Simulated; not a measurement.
SnF₃: frozen normal mode

Computed with DFT PBE+D3(BJ), scalar-relativistic, plane waves, PAW. The runs took a 420 eV cutoff, a Γ-centred 6×6×6 mesh and Gaussian smearing (0.05 eV). No spin polarisation. Energies are free energies at this smearing, counted from the undisturbed cell; pressure is positive in compression.

The starting cell (relaxed at this level):

```
CELL_PARAMETERS angstrom
0.00000 4.38324 4.38324
4.38324 0.00000 4.38324
4.38324 4.38324 0.00000
ATOMIC_POSITIONS crystal
Sn 0.00000 0.00000 0.00000
Sn 0.50000 0.50000 0.50000
F 0.72853 0.27147 0.27147
F 0.27147 0.72853 0.27147
F 0.27147 0.72853 0.72853
F 0.72853 0.27147 0.72853
F 0.27147 0.27147 0.72853
F 0.72853 0.72853 0.27147
```

A zone-centre mode of this cell is frozen in: each atom moves by x times its row below, so x is the largest displacement.
```
atom ux uy uz
 Sn1   0.000   0.000  0.000
 Sn2   0.000   0.000  0.000
  F3   0.000  -1.000  0.000
  F4  -1.000   0.000  0.000
  F5   0.000   1.000  0.000
  F6   1.000   0.000  0.000
  F7   0.000   0.000  0.000
  F8   0.000   0.000  0.000
```

| x (Å) | ΔE (meV/cell) | force along the mode (eV/Å) | pressure (GPa) |
| --- | --- | --- | --- |
| -0.1200 | 86.5 | 1.47 | -0.1 |
| -0.0600 | 21.4 | 0.72 | 0.0 |
| 0.0000 | 0.0 | 0.00 | 0.0 |
| 0.0150 | 1.3 | -0.18 | 0.0 |
| 0.0300 | 5.3 | -0.36 | 0.0 |
| 0.0450 | 12.0 | -0.53 | 0.0 |
| 0.0750 | 33.5 | -0.90 | 0.0 |
| 0.0900 | 48.3 | -1.08 | -0.1 |
| 0.1050 | 66.0 | -1.27 | -0.1 |

By symmetry 0.1200 repeats -0.1200, -0.0900 repeats 0.0900, 0.0600 repeats -0.0600, -0.0300 repeats 0.0300 in energy, with the opposite slope along the path.

Cost: 9 runs of about 2.1 core-minutes in all, on Arm Neoverse V2 (shared hosts).